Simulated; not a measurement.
RbBr:

```xyz
2
Lattice="4.1261 0.0000 0.0000 0.0000 4.1261 0.0000 0.0000 0.0000 4.1261" Properties=species:S:1:pos:R:3 pbc="T T T"
Rb    0.0000    0.0000    0.0000
Br    2.0630    2.0630    2.0630
```

The cell comes from a database or a generator and needn't be the stable form of this composition.

```yaml
Program: an electronic-structure code
Task: relaxation of cell and atoms
Functional: revPBE
Potentials_or_basis: built-in PAW
Cutoff: "420 eV (not typed: the program's choice for these potentials)"
k_mesh: 7 × 7 × 7
Occupations: fermi-dirac, width 0.05 eV
Spin: no spin polarisation
```

At the start: volume 35.12 Å³/atom.

Task: Where does the relaxation end?

Result: It ends after 5 steps and the volume is 40.51 Å³/atom (+15.3 %); space group Pm-3m (No. 221, to 0.05 Å).

The path:
```
step  energy change (eV)  largest force (eV/Å)  volume (Å³)
   1              0.0000                0.0000        70.24
   2             -0.0378                0.0000        74.04
   3             -0.0598                0.0000        79.43
   4             -0.0608                0.0000        81.02
   5             -0.0610                0.0000        81.02
```

Final structure:
```xyz
2
Lattice="4.3271 0.0000 0.0000 0.0000 4.3271 0.0000 0.0000 0.0000 4.3271" Properties=species:S:1:pos:R:3 pbc="T T T"
Rb    0.0000    0.0000    0.0000
Br    2.1635    2.1635    2.1635
```

Caveat: the volume moved by over 15 %; the plane-wave basis is chosen anew once the cell has moved, so the energies of steps on either side of that aren't comparable; the PAW data sets come from PBE, with cores solved anew for the run's functional, which leaves a small shift of forces and pressure.

The revPBE cell relaxation behind this (2 atoms in its input) took 3.1 s of wall time on 2 threads of Arm Neoverse V2, with a peak memory of 0.31 GiB. Command: `dft run input.yaml --threads 2 --pin off --max-ram 5632MiB --backend cpu --events-out ev --progress --plain --runs-dir out`. The host was shared with other jobs. The program was a development build.
